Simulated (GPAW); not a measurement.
# SiC (Moissanite 3C): optical spectrum with LDA

**Measured values to compare with.**

“Insight into the structural, elastic and electronic properties of a new orthorhombic 6O-SiC polytype”, 2020, pmc:7200658 quotes, for a bulk crystal of SiC: band gap 2.4 eV (indirect).

SiC (Moissanite 3C):

```
CELL_PARAMETERS angstrom
0.00000 2.17900 2.17900
2.17900 0.00000 2.17900
2.17900 2.17900 0.00000
ATOMIC_POSITIONS crystal
Si 0.00000 0.00000 0.00000
C 0.25000 0.25000 0.25000
```

```yaml
Program: GPAW 26.7.0
Task: optical spectrum
Functional: LDA
Potentials_or_basis: the program's PAW data sets (release 1.2.1) made for this functional
Cutoff: 650 eV
Basis: pw
k_mesh: 10 × 10 × 10
Occupations: fermi-dirac, width 0.001 eV
Spin: no spin polarisation
Kernel: RPA
Eta: 0.15 eV
Response_ecut: 60 eV
Maxiter: 150
Response_k_mesh: 16 × 16 × 16
Domega0: 0.05 eV
Omega2: 10 eV
Scissors: 0 eV
Response_bands: 28
Directions: "[\"x\"]"
Intraband: no
```

- Band gap on the k mesh: 1.31 eV, indirect (least direct gap 4.51 eV)

Dielectric function (mean over the directions given):
| energy (eV) | real part | imaginary part |
| --- | --- | --- |
| 0.25 | 6.83 | 0.01 |
| 1.15 | 6.97 | 0.04 |
| 2.18 | 7.41 | 0.09 |
| 3.17 | 8.28 | 0.19 |
| 4.16 | 10.27 | 0.53 |
| 5.16 | 13.57 | 4.15 |
| 6.15 | 13.94 | 10.80 |
| 7.12 | -2.86 | 13.44 |
| 8.16 | 0.36 | 13.07 |
| 9.18 | -3.11 | 8.29 |
| 10.06 | -3.74 | 6.15 |
| 11.09 | -2.61 | 2.97 |
| 12.08 | -2.93 | 2.65 |
| 13.00 | -2.03 | 1.94 |
| 14.10 | -1.66 | 1.51 |
| 15.13 | -1.38 | 1.17 |
| 16.21 | -1.22 | 0.89 |
| 17.36 | -0.78 | 0.63 |
| 18.58 | -0.57 | 0.47 |
| 19.87 | -0.32 | 0.33 |

Wall time 68 s on 1 thread of Arm Neoverse V2 (shared host), peak memory 0.33 GiB.

Measured gap of SiC: 2.4 eV (indirect; quoted in “Insight into the structural, elastic and electronic properties of a new orthorhombic 6O-SiC polytype”, 2020, pmc:7200658). This calculation gives 1.31 eV (-1.09 eV). The value is that of LDA on a finite k mesh, which can miss the band edges, without temperature or zero-point motion. Semilocal functionals fall short of measured gaps as a rule.

Caveat: the long-wavelength limit can be off by a per cent or two; independent-particle spectra lack excitons.
